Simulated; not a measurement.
Crystal: TaP.

```
Ta P
1.0
    -1.66250    1.66250    5.70070
     1.66250   -1.66250    5.70070
     1.66250    1.66250   -5.70070
Ta P
2 2
Direct
  0.74958 0.74958 0.00000
  0.49958 0.99958 0.50000
  0.16642 0.16642 0.00000
  0.91642 0.41642 0.50000
```

The cell is a database's computed one.

```yaml
Program: an electronic-structure code
Task: relaxation of cell and atoms
Functional: BLYP
Dispersion: D3(BJ)
Potentials_or_basis: built-in PAW
Cutoff: "420 eV (not typed: the program's choice for these potentials)"
k_mesh: 11 × 11 × 11
Occupations: fermi-dirac, width 0.05 eV
Spin: no spin polarisation
```

At the start: volume 15.76 Å³/atom.

Problem. How do energy, volume and symmetry change on relaxing?

Solution. It ends after 5 steps and the volume is 15.43 Å³/atom (-2.1 %); space group I4_1md (No. 109, to 0.05 Å).

Step by step:
```csv
step,energy change (eV),largest force (eV/Å),volume (Å³)
1,0.0000,0.0063,63.02
2,-0.0081,0.0284,60.82
3,-0.0181,0.0018,61.74
4,-0.0182,0.0014,61.72
5,-0.0179,0.0015,61.72
```

Final structure:
```
CELL_PARAMETERS angstrom
-1.65441 1.65441 5.63736
1.65441 -1.65441 5.63736
1.65441 1.65441 -5.63736
ATOMIC_POSITIONS crystal
Ta 0.74940 0.74940 0.00000
Ta 0.49940 0.99940 0.50000
P 0.16661 0.16661 0.00000
P 0.91661 0.41661 0.50000
```

Caveat: the plane-wave basis is chosen anew once the cell has moved, so the energies of steps on either side of that aren't comparable; the PAW data sets come from PBE, with cores solved anew for the run's functional, which leaves a small shift of forces and pressure.

The BLYP+D3(BJ) cell relaxation behind this (4 atoms in its input) took 17 s on 2 threads of Intel Xeon 6975P-C (Granite Rapids), with a peak memory of 0.53 GiB. Launch command: `dft run input.yaml --threads 2 --pin off --max-ram 5632MiB --backend cpu --events-out ev --progress --plain --runs-dir out`. The host was shared, and the program was a development build.
